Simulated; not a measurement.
**Vacancy hop by nudged elastic band: Ba2Cd**

Run with:

```bash
dft run input.yaml --threads 4 --pin off --max-ram 8192MiB --backend cpu --events-out ev --progress --plain --runs-dir out
```

input.yaml:

```yaml
crystal:
  lattice:
    - [0.0, 8.63672, 0.0]
    - [8.63672, 0.0, 0.0]
    - [4.31836, 4.31836, -15.36495]
  atoms:
    - { symbol: Cd, position: [0.00095001, -0.00081273, 0.00042137] }
    - { symbol: Ba, position: [0.18042819, 0.18507645, 0.1302509] }
    - { symbol: Ba, position: [0.31296696, 0.31663518, 0.36987758] }
    - { symbol: Cd, position: [-0.00436644, 0.00452808, 0.49866279] }
    - { symbol: Ba, position: [0.18354256, 0.1884877, 0.6301282] }
    - { symbol: Ba, position: [0.31353459, 0.31161139, 0.8697737] }
    - { symbol: Cd, position: [0.00011203, 0.49714982, 0.00177136] }
    - { symbol: Ba, position: [0.18545521, 0.68486081, 0.12904821] }
    - { symbol: Ba, position: [0.31611084, 0.81240479, 0.36973562] }
    - { symbol: Cd, position: [0.0032881, 0.49901207, 0.50054673] }
    - { symbol: Ba, position: [0.17981578, 0.68835333, 0.6315635] }
    - { symbol: Cd, position: [0.50300595, 0.00026254, 0.00145327] }
    - { symbol: Ba, position: [0.68392157, 0.18661443, 0.12935209] }
    - { symbol: Ba, position: [0.81046669, 0.31083086, 0.3692018] }
    - { symbol: Cd, position: [0.50010023, -0.00427188, 0.4991953] }
    - { symbol: Ba, position: [0.6833509, 0.18622978, 0.62848975] }
    - { symbol: Ba, position: [0.81225468, 0.31482348, 0.86933042] }
    - { symbol: Cd, position: [0.49612486, 0.49828198, 0.00040976] }
    - { symbol: Ba, position: [0.68412783, 0.68159875, 0.13088098] }
    - { symbol: Ba, position: [0.81481897, 0.81803915, 0.37075982] }
    - { symbol: Cd, position: [0.49979121, 0.49630264, 0.50153712] }
    - { symbol: Ba, position: [0.68419775, 0.6813204, 0.62999763] }
    - { symbol: Ba, position: [0.81437146, 0.81419421, 0.86971744] }
kpoints:
  mp_grid: { grid: [2, 2, 1] }
magnetization:
  spin_polarized: false
scf:
  occupations: { method: fermi_dirac, width: 0.05 }
hamiltonian:
  pseudopotentials: { kind: paw }
  xc: pbe
basis:
  ecutwfc: 420
neb:
  images: 5
  relax_end_points: true
  climbing: true
  f_tol: 0.05
  max_iterations: 40
  order_check: false
  final_atoms:
    - { symbol: Cd, position: [0.00095001, -0.00081273, 0.00042137] }
    - { symbol: Ba, position: [0.18042819, 0.18507645, 0.1302509] }
    - { symbol: Ba, position: [0.31296696, 0.31663518, 0.36987758] }
    - { symbol: Cd, position: [-0.00436644, 0.00452808, 0.49866279] }
    - { symbol: Ba, position: [0.18354256, 0.1884877, 0.6301282] }
    - { symbol: Ba, position: [0.31753731, -0.18405286, 0.86990397] }
    - { symbol: Cd, position: [0.00011203, 0.49714982, 0.00177136] }
    - { symbol: Ba, position: [0.18545521, 0.68486081, 0.12904821] }
    - { symbol: Ba, position: [0.31611084, 0.81240479, 0.36973562] }
    - { symbol: Cd, position: [0.0032881, 0.49901207, 0.50054673] }
    - { symbol: Ba, position: [0.17981578, 0.68835333, 0.6315635] }
    - { symbol: Cd, position: [0.50300595, 0.00026254, 0.00145327] }
    - { symbol: Ba, position: [0.68392157, 0.18661443, 0.12935209] }
    - { symbol: Ba, position: [0.81046669, 0.31083086, 0.3692018] }
    - { symbol: Cd, position: [0.50010023, -0.00427188, 0.4991953] }
    - { symbol: Ba, position: [0.6833509, 0.18622978, 0.62848975] }
    - { symbol: Ba, position: [0.81225468, 0.31482348, 0.86933042] }
    - { symbol: Cd, position: [0.49612486, 0.49828198, 0.00040976] }
    - { symbol: Ba, position: [0.68412783, 0.68159875, 0.13088098] }
    - { symbol: Ba, position: [0.81481897, 0.81803915, 0.37075982] }
    - { symbol: Cd, position: [0.49979121, 0.49630264, 0.50153712] }
    - { symbol: Ba, position: [0.68419775, 0.6813204, 0.62999763] }
    - { symbol: Ba, position: [0.81437146, 0.81419421, 0.86971744] }
```

Origin of the cell: a database entry, scaled a little.

The cell is 2×2×2 cells of Ba2Cd with one Ba taken out; atom 6 (Ba) hops into the empty site, 4.28 Å away before the end points are relaxed. All atoms were shaken by about 0.02 Å first.

Output (shortened):

```
Warning: neb: disabling space-group detection — the band's intermediate images generally break the endpoint symmetry, so no spatial operation reduces the k-mesh or symmetrises the density, ex […]
Pseudopotentials: kind: paw
Pseudopotential: Cd, paw, valence charge 20, recommended cutoff 420 eV (normal), Cd.paw
Pseudopotential: Ba, paw, valence charge 10, recommended cutoff 420 eV (normal), Ba.paw
Functional definition: PBE
  exchange = pbe_x(kappa = kappa, mu = beta*pi^2/3)
  correlation = pbe_c(beta = beta)
parallel-image band execution: 2 concurrent image workers
NEB image 0
Crystal: 23 atoms, lattice volume = 1146.117 Å³
Basis set: ecut = 420 eV, 22487 PW (Γ), exchange–correlation on 120×120×240 points (8 copies of the dense FFT grid, shifted against one another)
Bands: 186, of which v1, the nominal top of the filled ones, is band 155 counted from 1 (154 counted from 0)
[… 6 lines left out …]
Initial density: superposition of atomic densities (neutral atoms: chi_scale 0, normalization atom), corrected by the library's trained network
Functional: x = pbe(κ = 0.804, μ = 0.219515), c = pbe(β = 0.066725)
SCF iter   1: F=—  HF=-155282.936614 eV  Δρ=2.61e-3  dr2=7.00e-1  defer=2
SCF iter   2: F=—  HF=-155282.862718 eV  Δρ=9.59e-4  dr2=3.19e-2  defer=5
SCF iter   3: F=—  HF=-155282.862918 eV  Δρ=7.96e-4  dr2=1.44e-2  defer=5
[… 4 lines left out …]
SCF iter   8: F=—  HF=-155282.860646 eV  Δρ=8.72e-6  dr2=1.51e-6  defer=5
SCF iter   9: F=—  HF=-155282.860646 eV  Δρ=5.12e-6  dr2=4.09e-7  defer=5
SCF iter  10: F=-155282.860646 eV  HF=-155282.860646 eV  Δρ=1.76e-6  dr2=8.51e-8
NEB iter   1: max|band force component| = 6.583e-1 eV/Å  barrier→ = 0.5381 eV  barrier← = 0.5380 eV  Δτ_max = 0.1456 Å  (74 SCF iters)
NEB iter   2: max|band force component| = 3.202e-1 eV/Å  barrier→ = 0.3774 eV  barrier← = 0.3773 eV  CI = image 3  Δτ_max = 0.1124 Å  (48 SCF iters)
NEB iter   3: max|band force component| = 6.809e-2 eV/Å  barrier→ = 0.2999 eV  barrier← = 0.2998 eV  CI = image 3  Δτ_max = 0.0772 Å  (46 SCF iters)
NEB iter   4: max|band force component| = 4.906e-2 eV/Å  barrier→ = 0.2877 eV  barrier← = 0.2876 eV  CI = image 3  Δτ_max = 0.0822 Å  (40 SCF iters)
NEB iter   5: max|band force component| = 6.596e-2 eV/Å  barrier→ = 0.2815 eV  barrier← = 0.2814 eV  CI = image 3  Δτ_max = 0.1055 Å  (8 SCF iters)
NEB iter   6: max|band force component| = 3.837e-2 eV/Å  barrier→ = 0.2801 eV  barrier← = 0.2800 eV  CI = image 3  Δτ_max = 0.0000 Å  (39 SCF iters)
--- NEB band (7 images, 6 band iterations, 255 SCF iterations, 112 more in tests of the images' electronic states and relaxations of end points) ---
  forward barrier  = 0.280140 eV
  backward barrier = 0.280038 eV
  lagrangian_above_aufbau_ev (what the smearing adds, to first order; not taken off the barriers): saddle image -0.113348 eV, end points -0.137637 and -0.137734 eV
  climbing image's point = of an order that was not read
  energies are F+E_penalty+E_count in eV, relative to image 0
  image     s (Å)  Δ vs image 0  max|band force component| (eV/Å)
      0    0.0000      0.000000                                 —
      1    0.7940      0.044149                          1.328e-2
      2    1.5882      0.194144                          3.188e-2
  *   3    2.3824      0.280140                          1.406e-2
      4    3.2006      0.190013                          3.837e-2
      5    4.0187      0.041188                          1.325e-2
      6    4.8366      0.000102                                 —
```

The converged band:

```csv
image,path over all atoms (Å),ΔF (eV),Ba x,y,z (Å)
0,0.00,0.000,6.43,6.47,-13.39
1,0.79,0.044,5.79,6.46,-13.39
2,1.59,0.194,5.05,6.45,-13.34
3,2.38,0.280,4.30,6.44,-13.31
4,3.20,0.190,3.52,6.45,-13.34
5,4.02,0.041,2.77,6.46,-13.39
6,4.84,0.000,2.12,6.47,-13.39
```

Highest image (3), forces in eV/Å:

```xyz
23
Lattice="0.000 8.637 0.000 8.637 0.000 0.000 4.318 4.318 -15.365" Properties=species:S:1:pos:R:3:forces:R:3 pbc="T T T" image=3
Cd   -0.007   -0.423   -0.304    0.000    0.006    0.005
Ba    2.104    2.145   -1.869   -0.003   -0.001    0.003
Ba    4.312    4.258   -5.596    0.000    0.006    0.001
Cd    2.042    2.144   -7.657    0.000    0.001   -0.001
Ba    4.336    4.267   -9.517    0.000   -0.001   -0.001
Ba    4.296    6.441  -13.309    0.000    0.005   -0.014
Cd    4.305   -0.053    0.042    0.000    0.004    0.000
Ba    6.489    2.148   -1.867    0.003    0.000    0.003
Ba    8.622    4.311   -5.641    0.000    0.002   -0.003
Cd    6.594    2.125   -7.667    0.001    0.000    0.000
Ba    8.657    4.362   -9.794    0.000   -0.003    0.002
Cd   -0.011    4.703   -0.301    0.000   -0.003    0.003
Ba    2.268    6.473   -2.157   -0.002   -0.002   -0.001
Ba    4.313    8.666   -5.604    0.001   -0.004    0.001
Cd    2.203    6.498   -7.618   -0.001   -0.001    0.002
Ba    4.342    8.712   -9.557    0.001    0.001   -0.002
Ba    6.418   10.779  -13.355    0.000   -0.003    0.002
Cd    4.289    4.354    0.012    0.000   -0.003    0.000
Ba    6.353    6.459   -2.152    0.003   -0.001   -0.002
Ba    8.630    8.619   -5.614   -0.002   -0.001   -0.003
Cd    6.466    6.505   -7.633    0.000    0.000    0.002
Ba    8.665    8.611   -9.790   -0.001    0.002   -0.001
Ba   10.821   10.766  -13.367    0.000   -0.003    0.002
```

Barrier of this path: 0.28 eV forwards, 0.28 eV backwards, after 6 band iterations.

Caveats: the k mesh is coarse if the cell is a metal; a small cell with a neutral vacancy and no spin, whose shape can make like sites unlike; the cell is held at a rescaled volume, and strain moves barriers; the hop was drawn among near neighbours and need not be the easiest path; few images and a loose tolerance, and neither the top nor the ends were tested for their order; another atom moves far along the path.

The run took 16 min on 4 threads of Arm Neoverse V1, with other jobs on the host, peak memory 5.9 GiB, from the program's own first density.
